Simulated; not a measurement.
Runs of the program on NiS (Millerite). Symmetry: R3m, No. 160, trigonal system. The conventional cell has a = 9.619 Å, b = 9.619 Å, c = 3.150 Å, α = 90.00°, β = 90.00°, γ = 120.00°. Ni (site symmetry m) is surrounded by 5 S at 2.26 to 2.38 Å and 2 Ni at 2.53 Å. S (site symmetry m) has 5 Ni at 2.26 to 2.38 Å as nearest neighbours.

| spin | fixed moment (μB) | pressure (GPa) | moment (μB) | largest force (eV/Å) |
| --- | --- | --- | --- | --- |
| collinear, ferromagnetic start | 0.8 | -0.9 | 0.80 | (c) |
| collinear, ferromagnetic start | 3.0 | 3.0 | 3.00 | 0.15 |
| collinear, ferromagnetic start | 3.8 | 5.1 | 3.80 | 0.27 |
| collinear, ferromagnetic start | 1.5 | (b) | 1.50 | 0.07 |
| collinear, ferromagnetic start | 4.5 | 7.0 | 4.50 | (d) |
| collinear, program default start | 0.0 | (a) | 0.00 | 0.09 |
| collinear, ferromagnetic start | 6.0 | 12.0 | 6.00 | 0.53 |
| collinear, ferromagnetic start | 2.2 | 1.2 | 2.20 | 0.11 |

Alike in all rows: task single point; level PBE; potentials or basis built-in PAW; cell as given; k mesh 8 × 8 × 8; cutoff (eV) 420; smearing fermi-dirac 0.05 eV.

Task: Estimate the missing entries.

Result: (a) -1.3; (b) -0.1; (c) 0.08; (d) 0.35.

Caveats: the total moment is fixed, so each spin has its own Fermi level; the thresholds are loose for stress.

Cost: 8 timed runs behind this (PBE single point; inputs of 6 atoms) took 28 to 50 s of wall time each (median 36 s), on 2 threads of Arm Neoverse V1. Launch command: `dft run input.yaml --threads 2 --pin off --max-ram 5632MiB --backend cpu --events-out ev --progress --plain --runs-dir out`. The hosts were shared, and the program was a development build.
